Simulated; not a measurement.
# K2NaH6N3: do the settings matter for the field gradients?

Cell: a COD entry, its atoms then relaxed with PBE in this cell.

```cif
data_structure
_symmetry_space_group_name_H-M 'P 1'
_symmetry_Int_Tables_number 1
_cell_length_a 7.0044
_cell_length_b 7.0044
_cell_length_c 12.3617
_cell_angle_alpha 90.000
_cell_angle_beta 90.000
_cell_angle_gamma 90.000
_cell_volume 606.49
loop_
_atom_site_label
_atom_site_type_symbol
_atom_site_fract_x
_atom_site_fract_y
_atom_site_fract_z
_atom_site_occupancy
K1 K 0.00000 0.50000 0.15059 1
K2 K 0.50000 0.00000 0.65059 1
K3 K 0.00000 0.50000 0.84941 1
K4 K 0.50000 0.00000 0.34941 1
K5 K 0.50000 0.50000 0.25000 1
K6 K 0.50000 0.50000 0.75000 1
K7 K 0.00000 0.00000 0.00000 1
K8 K 0.00000 0.00000 0.50000 1
Na9 Na 0.36511 0.32881 0.00000 1
Na10 Na 0.67119 0.36511 0.50000 1
Na11 Na 0.63489 0.67119 0.00000 1
Na12 Na 0.32881 0.63489 0.50000 1
H13 H 0.16501 0.15188 0.21958 1
H14 H 0.84812 0.16501 0.71958 1
H15 H 0.83499 0.84812 0.21958 1
H16 H 0.15188 0.83499 0.71958 1
H17 H 0.83499 0.84812 0.78042 1
H18 H 0.15188 0.83499 0.28042 1
H19 H 0.16501 0.15188 0.78042 1
H20 H 0.84812 0.16501 0.28042 1
H21 H 0.33269 0.05936 0.14852 1
H22 H 0.94064 0.33269 0.64852 1
H23 H 0.66731 0.94064 0.14852 1
H24 H 0.05936 0.66731 0.64852 1
H25 H 0.66731 0.94064 0.85148 1
H26 H 0.05936 0.66731 0.35148 1
H27 H 0.33269 0.05936 0.85148 1
H28 H 0.94064 0.33269 0.35148 1
H29 H 0.70749 0.24867 0.06504 1
H30 H 0.75133 0.70749 0.56504 1
H31 H 0.29251 0.75133 0.06504 1
H32 H 0.24867 0.29251 0.56504 1
H33 H 0.29251 0.75133 0.93496 1
H34 H 0.24867 0.29251 0.43496 1
H35 H 0.70749 0.24867 0.93496 1
H36 H 0.75133 0.70749 0.43496 1
N37 N 0.26902 0.18897 0.16459 1
N38 N 0.81103 0.26902 0.66459 1
N39 N 0.73098 0.81103 0.16459 1
N40 N 0.18897 0.73098 0.66459 1
N41 N 0.73098 0.81103 0.83541 1
N42 N 0.18897 0.73098 0.33541 1
N43 N 0.26902 0.18897 0.83541 1
N44 N 0.81103 0.26902 0.33541 1
N45 N 0.72605 0.33892 0.00000 1
N46 N 0.66108 0.72605 0.50000 1
N47 N 0.27395 0.66108 0.00000 1
N48 N 0.33892 0.27395 0.50000 1
```

Sites (sets of like atoms) are named by element and the number of their first atom in this list.

Reference run. Level of theory: DFT, PBE, plane waves and PAW, scalar-relativistic, 420 eV cutoff, Γ-centred 4×4×3 k-points, Fermi–Dirac smearing 0.02 eV.

(1) The input is changed as follows: `hamiltonian.xc`: pbe → lda. What happens to V_zz (10²¹ V/m²) and η?

Answers

(1) 

| site | atom | V_zz reference | η reference | V_zz changed | η changed |
| --- | --- | --- | --- | --- | --- |
| K1 | 1 | -0.30 | 0.60 | -0.30 | 0.69 |
| K5 | 5 | 3.44 | 0.00 | 3.39 | 0.00 |
| K7 | 7 | -1.10 | 0.38 | -1.21 | 0.45 |
| Na | 9 | 0.67 | 0.42 | 0.64 | 0.41 |
| H13 | 13 | 3.68 | 0.13 | 3.70 | 0.12 |
| H21 | 21 | 3.69 | 0.11 | 3.70 | 0.11 |
| H29 | 29 | 3.65 | 0.11 | 3.66 | 0.11 |
| N37 | 37 | -7.36 | 0.81 | -6.75 | 0.82 |
| N45 | 45 | -7.52 | 0.80 | -6.91 | 0.81 |

The largest change of V_zz is on N37, from -7.36 to -6.75. In per cent, |V_zz| changes by -1 to +10 on K, -4 on Na, 0 on H, -8 on N (all sites that start above 0.5).

On the reference run: The entry's hydrogen positions were far off; the other atoms hardly move on relaxation.

Run times: of two timed runs behind this (inputs of 48 atoms), the shorter took 3.5 min of wall time and the longer 14 min, on one thread of Arm Neoverse N1. Launch command: `dft run input.yaml --threads 1 --pin off --max-ram 3072MiB --backend cpu --events-out ev --progress --plain --runs-dir out`. The hosts were shared, so the times are rough. The program was a development build.
